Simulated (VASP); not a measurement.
# ZrN (P-3m1) in VASP: further runs

One crystal, ZrN, is run at these levels: LDA; tasks: single point.

Program: VASP 6.6.1. These are calculated values, not measurements. Logs are shortened: lines on timing, memory, paths and dates and some standing lists are left out, and cuts for length are marked.

**1. The structure**

Symmetry: P-3m1, No. 164, trigonal system. The conventional cell has a = 3.209 Å, b = 3.209 Å, c = 5.517 Å, α = 90.00°, β = 90.00°, γ = 120.00°. Zr (site symmetry 3m) has 6 N at 2.29 to 2.33 Å as nearest neighbours. Around N (site symmetry -3m) lie 6 Zr at 2.33 Å. N (site symmetry -3m) is surrounded by 6 Zr at 2.29 Å.

The cell comes from a database or a generator and needn't be the stable form of this composition.

**2. Single point, LDA**

File INCAR:

```
SYSTEM = ZrN
PREC     = Accurate       ! precision mode
ENCUT    = 520            ! plane-wave cutoff, eV
EDIFF    = 1E-6           ! SCF threshold, eV
ISMEAR   = -1             ! smearing method
SIGMA    = 0.1            ! smearing width, eV
LREAL    = .FALSE.        ! projectors in reciprocal space
LASPH    = .TRUE.         ! aspherical terms in the spheres
NELM     = 100            ! most SCF steps
ALGO     = Fast           ! electronic algorithm
ISIF     = 2              ! what is computed and relaxed
LWAVE    = .FALSE.        ! write WAVECAR
LCHARG   = .TRUE.         ! write CHGCAR
LELF     = .TRUE.         ! ELF
LVHAR    = .TRUE.       
NBANDS   = 25             ! bands
```

File KPOINTS:

```
regular mesh
0
G
  8 8 4
  0 0 0
```

File POSCAR:

```
ZrN
1.0
    3.2090220000      0.0000000000      0.0000000000
   -1.6045110000      2.7790940000      0.0000000000
    0.0000000000      0.0000000000      5.5169190000
Zr N
2 2
Direct
    0.6666666667      0.3333333333      0.7452700000
    0.3333333333      0.6666666667      0.2547300000
    0.0000000000      0.0000000000      0.0000000000
    0.0000000000      0.0000000000      0.5000000000
```

Potentials or basis: VASP PAW LDA potentials, release 64 (Zr_sv, N).

Launch:

```bash
> cat potpaw_LDA.64/Zr_sv/POTCAR potpaw_LDA.64/N/POTCAR > POTCAR
> mpirun -np 1 vasp_std > vasp.out
```

OUTCAR:

```text
SYSTEM = ZrN
   PREC = Accurate
   ENCUT = 520
   EDIFF = 1E-6
   ISMEAR = -1
   LREAL = .FALSE.
   LASPH = .TRUE.
   NELM = 100
   ISIF = 2

 ion  position               nearest neighbor table
   1  0.667  0.333  0.745-   4 2.29   4 2.29   4 2.29   3 2.33   3 2.33   3 2.33   2 3.28   2 3.28
                             2 3.28   2 3.37   2 3.37   2 3.37
   2  0.333  0.667  0.255-   4 2.29   4 2.29   4 2.29   3 2.33   3 2.33   3 2.33   1 3.28   1 3.28
                             1 3.28   1 3.37   1 3.37   1 3.37
   3  0.000  0.000  0.000-   2 2.33   1 2.33   2 2.33   1 2.33   1 2.33   2 2.33
   4  0.000  0.000  0.500-   2 2.29   1 2.29   2 2.29   1 2.29   1 2.29   2 2.29

  LATTYP: Found a hexagonal cell.
 ALAT       =     3.2090220000
 C/A-ratio  =     1.7191901458

  Lattice vectors:

 A1 = (   3.2090220000,   0.0000000000,   0.0000000000)
 A2 = (  -1.6045110000,   2.7790940000,   0.0000000000)
 A3 = (   0.0000000000,   0.0000000000,   5.5169190000)

Analysis of symmetry for initial positions (statically):
=====================================================================
 Subroutine PRICEL returns:
 Original cell was already a primitive cell.

 Routine SETGRP: Setting up the symmetry group for a
 hexagonal supercell.

 Subroutine GETGRP returns: Found 12 space group operations
 (whereof 12 operations were pure point group operations)
 out of a pool of 24 trial point group operations.

The static configuration has the point symmetry D_3d.

Analysis of symmetry for dynamics (positions and initial velocities):
=====================================================================
 Subroutine PRICEL returns:
 Original cell was already a primitive cell.

 Routine SETGRP: Setting up the symmetry group for a
 hexagonal supercell.

 Subroutine GETGRP returns: Found 12 space group operations
 (whereof 12 operations were pure point group operations)
 out of a pool of 24 trial point group operations.

The dynamic configuration has the point symmetry D_3d.

 Subroutine INISYM returns: Found 12 space group operations
 (whereof 12 operations are pure point group operations),
 and found     1 'primitive' translations

----------------------------------------------------------------------------------------

                                     Primitive cell

  volume of cell :      49.2008

  direct lattice vectors                    reciprocal lattice vectors
     3.209022000  0.000000000  0.000000000     0.311621422  0.179914749  0.000000000
    -1.604511000  2.779094000  0.000000000     0.000000000  0.359829498  0.000000000
     0.000000000  0.000000000  5.516919000     0.000000000  0.000000000  0.181260591

  length of vectors
     3.209022000  3.209021504  5.516919000     0.359829443  0.359829498  0.181260591

  position of ions in fractional coordinates (direct lattice)
     0.666666667  0.333333333  0.745270000
     0.333333333  0.666666667  0.254730000
     0.000000000  0.000000000  0.000000000
     0.000000000  0.000000000  0.500000000

  ion indices of the primitive-cell ions
   primitive index   ion index
                 1           1
                 2           2
                 3           3
                 4           4

----------------------------------------------------------------------------------------

 KPOINTS: regular mesh

Automatic generation of k-mesh.
 Grid dimensions read from file:
 generate k-points for:    8    8    4

 Generating k-lattice:

  Cartesian coordinates                     Fractional coordinates (reciprocal lattice)
     0.038952678  0.022489344  0.000000000     0.125000000  0.000000000  0.000000000
     0.000000000  0.044978687  0.000000000     0.000000000  0.125000000  0.000000000
     0.000000000  0.000000000  0.045315148     0.000000000  0.000000000  0.250000000

  Length of vectors
     0.044978680  0.044978687  0.045315148

  Shift w.r.t. Gamma in fractional coordinates (k-lattice)
     0.000000000  0.000000000  0.000000000

 Subroutine IBZKPT returns following result:
 ===========================================

 Found     35 irreducible k-points:

 Following reciprocal coordinates:
            Coordinates               Weight
  0.000000  0.000000  0.000000      1.000000
  0.125000 -0.000000  0.000000      6.000000
  0.250000 -0.000000  0.000000      6.000000
  0.375000 -0.000000  0.000000      6.000000
  0.500000 -0.000000  0.000000      3.000000
  0.125000  0.125000  0.000000      6.000000
[... 16 lines left out ...]
 -0.125000  0.500000  0.250000     12.000000
  0.250000  0.250000  0.250000     12.000000
 [... further k-points ...]
   k-points           NKPTS =     35   k-points in BZ     NKDIM =     35   number of bands    NBANDS=     25
   number of dos      NEDOS =    301   number of ions     NIONS =      4
   total plane-waves  NPLWV =  24192
   dimension x,y,z NGX =    24 NGY =   24 NGZ =   42
   dimension x,y,z NGXF=    48 NGYF=   48 NGZF=   84
   ions per type =               2   2
   NGX,Y,Z   is equivalent  to a cutoff of  12.43, 12.43, 12.66 a.u.
   NGXF,Y,Z  is equivalent  to a cutoff of  24.87, 24.87, 25.31 a.u.
 SYSTEM =  ZrN
   PREC   = accura    normal or accurate (medium, high low for compatibility)
   ISTART =      0    job   : 0-new  1-cont  2-samecut
   ICHARG =      2    charge: 1-file 2-atom 10-const
   ISPIN  =      1    spin polarized calculation?
   LNONCOLLINEAR =      F non collinear calculations
   LSORBIT =      F    spin-orbit coupling
   LASPH  =      T    aspherical Exc in radial PAW
   ENCUT  =  520.0 eV  38.22 Ry    6.18 a.u.   5.97  5.97 10.26*2*pi/ulx,y,z
   NELM   =    100;   NELMIN=  2; NELMDL= -5     # of ELM steps
   EDIFF  = 0.1E-05   stopping-criterion for ELM
   LREAL  =      F    real-space projection
   EDIFFG = 0.1E-04   stopping-criterion for IOM
   NSW    =      0    number of steps for IOM
   IBRION =     -1    ionic relax: 0-MD 1-quasi-New 2-CG
   NFREE  =      0    steps in history (QN), initial steepest desc. (CG)
   ISIF   =      2    stress and relaxation
   ISYM   =      2    0-nonsym 1-usesym 2-fastsym
   POTIM  = 0.5000    time-step for ionic-motion
   TEBEG  =    0.0;   TEEND  =   0.0 temperature during run
   PSTRESS=    0.0 pullay stress
   NELECT =      34.0000    total number of electrons
   NUPDOWN=      -1.0000    fix difference up-down
   EMIN   =  10.00;   EMAX   =-10.00  energy-range for DOS
   EFERMI =   0.00;   METHOD = LEGACY
   ISMEAR =    -1;   SIGMA  =   0.10  broadening in eV -4-tet -1-fermi 0-gaus
   EFERMI_NEDOS =   21; number of points for ismear=-14 and -15
   IALGO  =     68    algorithm
   IMIX   =      4    mixing-type and parameters
     AMIX     =   0.40;   BMIX     =  1.00
     AMIX_MAG =   1.60;   BMIX_MAG =  1.00
  volume/ion in A,a.u.               =      12.30        83.01
  Fermi-wavevector in a.u.,A,eV,Ry     =   1.447361  2.735116 28.502229  2.094855
  Thomas-Fermi vector in A             =   2.565325
   LORBIT       =      0    0 simple, 1 ext, 2 COOP (PROOUT), +10 PAW based schemes
   GGA     = CA    functional components
   LHFCALC =     F    Hartree Fock is set to
   AEXX    =    0.0000 exact exchange contribution
   IVDW    =     0    specifies the selected vdW correction
   LEPSILON=     F    determine dielectric tensor
   LRPA    =     F    only Hartree local field effects (RPA)
 non-spin polarized calculation
 RMM-DIIS sequential band-by-band and
  energy-cutoff  :      520.00
  volume of cell :       49.20
 maximum number of plane-waves:      1342
   NGX = 11   NGY = 11   NGZ = 21

 number of electron      34.0000002 magnetization

 Free energy of the ion-electron system (eV)
  ---------------------------------------------------
  ext. energy  EPLUGINS =         0.00000000
  ---------------------------------------------------
  free energy    TOTEN  =       -44.50944593 eV

  energy without entropy =      -44.46086590  energy(sigma->0) =      -44.48515592

 E-fermi :  11.0044     XC(G=0): -12.6789

 val. band max:       10.9896546756   @ k =   0.1250   0.1250   0.5000
 cond. band min:      11.0461853745   @ k =   0.2500  -0.0000   0.5000
 fundamental gap:      0.0565306989
 Fermi energy:        11.0044023111

 k-point     1 :       0.0000    0.0000    0.0000
  band No.  band energies     occupation
      1     -37.9051      2.00000
      2     -37.7945      2.00000
      3     -16.7805      2.00000
      4     -15.7699      2.00000
      5     -15.7054      2.00000
      6     -15.7054      2.00000
[... 17 lines left out ...]
     24      15.9890      0.00000
     25      15.9890      0.00000

 k-point     2 :       0.1250   -0.0000    0.0000
  band No.  band energies     occupation
      1     -37.8861      2.00000
      2     -37.7830      2.00000
      3     -16.7161      2.00000
      4     -15.8551      2.00000
      5     -15.7789      2.00000
      6     -15.7712      2.00000
[... 17 lines left out ...]
     24      15.5540      0.00000
     25      15.9028      0.00000

 k-point     3 :       0.2500   -0.0000    0.0000
  band No.  band energies     occupation
      1     -37.8385      2.00000
      2     -37.7563      2.00000
      3     -16.5466      2.00000
      4     -16.2182      2.00000
      5     -16.0677      2.00000
      6     -15.8456      2.00000
[... 17 lines left out ...]
     24      15.5720      0.00000
     25      16.2388      0.00000

 k-point     4 :       0.3750   -0.0000    0.0000
  band No.  band energies     occupation
      1     -37.7866      2.00000
      2     -37.7333      2.00000
      3     -16.5689      2.00000
      4     -16.3616      2.00000
      5     -16.3103      2.00000
      6     -15.9321      2.00000
[... 17 lines left out ...]
     24      15.8802      0.00000
     25      16.9389      0.00000
[... 477 lines left out ...]
 k-point    22 :       0.3750    0.1250    0.2500
  band No.  band energies     occupation
      1     -37.7571      2.00000
      2     -37.7316      2.00000
      3     -16.6503      2.00000
      4     -16.4783      2.00000
      5     -16.1469      2.00000
      6     -15.9795      2.00000
[... 17 lines left out ...]
     24      16.1423      0.00000
     25      16.9990      0.00000

 k-point    23 :      -0.1250    0.5000    0.2500
  band No.  band energies     occupation
      1     -37.7572      2.00000
      2     -37.7316      2.00000
      3     -16.6437      2.00000
      4     -16.4905      2.00000
      5     -16.1336      2.00000
      6     -16.0052      2.00000
[... 17 lines left out ...]
     24      16.2454      0.00000
     25      17.1184      0.00000

 k-point    24 :       0.2500    0.2500    0.2500
  band No.  band energies     occupation
      1     -37.7574      2.00000
      2     -37.7314      2.00000
      3     -16.5308      2.00000
      4     -16.4451      2.00000
      5     -16.1430      2.00000
      6     -16.1008      2.00000
[... 17 lines left out ...]
     24      16.7177      0.00000
     25      16.7359      0.00000

 [... further k-points ...]

------------------------ aborting loop because EDIFF is reached ----------------------------------------

  FORCE on cell =-STRESS in cart. coord.  units (eV):
  Direction    XX          YY          ZZ          XY          YZ          ZX
  --------------------------------------------------------------------------------------
  -------------------------------------------------------------------------------------
  Total       -4.4398021     -4.4398003     -4.2154485     -0.0000000      0.0000000      0.0000000
  in kB     -144.5778159   -144.5777563   -137.2719593     -0.0000000      0.0000000      0.0000000
  external PRESSURE =    -142.1425105 kB  Pullay stress =       0.0000000 kB

 VOLUME and BASIS-vectors are now :
 -----------------------------------------------------------------------------
  energy-cutoff  :      520.00
  volume of cell :       49.20
      direct lattice vectors                 reciprocal lattice vectors
     3.209022000  0.000000000  0.000000000     0.311621422  0.179914749  0.000000000
    -1.604511000  2.779094000  0.000000000     0.000000000  0.359829498  0.000000000
     0.000000000  0.000000000  5.516919000     0.000000000  0.000000000  0.181260591

 POSITION                                       TOTAL-FORCE (eV/Angst)
 -----------------------------------------------------------------------------------
      1.60451      0.92636      4.11159        -0.000000      0.000000      0.313510
     -0.00000      1.85273      1.40532        -0.000000     -0.000000     -0.313510
      0.00000      0.00000      0.00000         0.000000      0.000000      0.000000
      0.00000      0.00000      2.75846         0.000000      0.000000      0.000000
 -----------------------------------------------------------------------------------
    total drift:                                0.000000     -0.000000     -0.000000

  FREE ENERGIE OF THE ION-ELECTRON SYSTEM (eV)
  ---------------------------------------------------
  free  energy   TOTEN  =       -44.5094459275 eV

  energy  without entropy=      -44.4608659036  energy(sigma->0) =      -44.48515592
```

Run time: 45 s. Hardware: 1 thread of AMD EPYC 9R45 (Zen 5), shared host; peak memory 0.13 GiB.

What came out:

| Quantity | Value |
| --- | --- |
| Free energy | -44.5094 eV |
| Pressure | -14.2 GPa |
| Largest force | 0.314 eV/Å |
| Band gap on the k mesh | none (metal or under the smearing width) |

Forces on the atoms (eV/Å):
```
Zr   0.000  0.000  0.314
Zr   0.000  0.000 -0.314
N    0.000  0.000  0.000
N    0.000  0.000  0.000
```

Stress tensor (GPa, compression positive):
```
-14.46   0.00   0.00
  0.00 -14.46   0.00
  0.00   0.00 -13.73
```

(Part 1 of 2 ends here.)
